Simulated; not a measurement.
## Ti2Ga: strain energy, fitted

Ti2Ga, P6_3/mmc, a = 4.475 Å, c = 5.386 Å. The structure is a COD entry; whether it is the stable form wasn't checked. The program: PBEsol, PAW, 420 eV, Γ-centred 12×12×8 mesh on 6 atoms, Gaussian smearing 0.10 eV; no spin polarisation. Series: biaxial strain in the a-b plane, c and atoms relaxed; x is the strain in per cent. y is the free energy over the unstrained cell, V0 = 15.568 Å³/atom.

| x (%) | y (meV/atom) |
| --- | --- |
| -6.0 | ? |
| -4.0 | 53.98 |
| -2.0 | 12.76 |
| 0.0 | 0.00 |
| 2.0 | 11.29 |
| 4.0 | 42.88 |
| 6.0 | 92.16 |

Task: Fit y = c2 x² + c3 x³ to the other rows, turn c2 into a modulus, and predict the missing energy.

Result: Least squares on the rows shown. y = 3.0403 x² − 0.081067 x³. In eV per unit strain² c2 is 30.40; M is the biaxial modulus (E = M V0 ε²): 30.40 × 160.2 / (15.568) = 313 GPa. At x = -6.0 the fit asked for gives 126.96 meV/atom. The run gave 128.19 meV/atom, so the fit is 1.23 meV/atom too low, 0.96 % of the span of the series, against an rms of 0.30 meV/atom on the fitted rows. The row lies outside the fitted range. With a term in x⁴ added, a fit to the same known rows predicts 129.59 meV/atom, which misses by about as much or more on the other side: the known rows don't fix the higher terms.

Wall times with 6 atoms in the input, where recorded: PBEsol single point, 14 s on one thread of Intel Xeon Platinum 8488C (Sapphire Rapids); PBEsol cell relaxation (6 runs), 91 s to 2 min each on one thread of Arm Neoverse V1. Each time covers all that its run computed. The hosts were shared, so the times are rough. The program was a development build.
